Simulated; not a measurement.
Crystal: ScAl3.

```
Sc Al
1.0
     4.08781    0.00000    0.00000
     0.00000    4.08781    0.00000
     0.00000    0.00000    4.08781
Sc Al
1 3
Direct
  0.00000 0.00000 0.00000
  0.50000 0.50000 0.00000
  0.00000 0.50000 0.50000
  0.50000 0.00000 0.50000
```

The cell is a database's computed one.

Base run:

* Program: an electronic-structure code
* Functional: PBEsol
* Potentials or basis: all-electron LAPW, scalar-relativistic
* Cutoff: 164 eV
* Density cutoff: 658 eV
* Basis error allowed: 0.002 eV/atom
* k mesh: 7 × 7 × 7
* Occupations: fermi-dirac, width 0.05 eV
* Spin: no spin polarisation

Its results: pressure -1.1 GPa.

Question: After a change of settings the same cell gave: pressure -3.7 GPa. Which change was it?
A. functional from PBEsol to r2SCAN
B. functional from PBEsol to LDA
C. functional from PBEsol to PBE

Answer: B.

LDA binds more tightly than PBEsol, so the same cell stands under less pressure.

Not every run made on this cell is shown here.

Timing: 4 timed runs behind this (inputs of 4 atoms) needed 22 to 36 s of wall time each, on 2 threads of Intel Xeon at 2.5 GHz (Skylake/Cascade Lake). Of these: LDA band structure, 22 s; r2SCAN band structure, 36 s. This isn't a like-for-like benchmark. The hosts were shared, and the program was a development build.
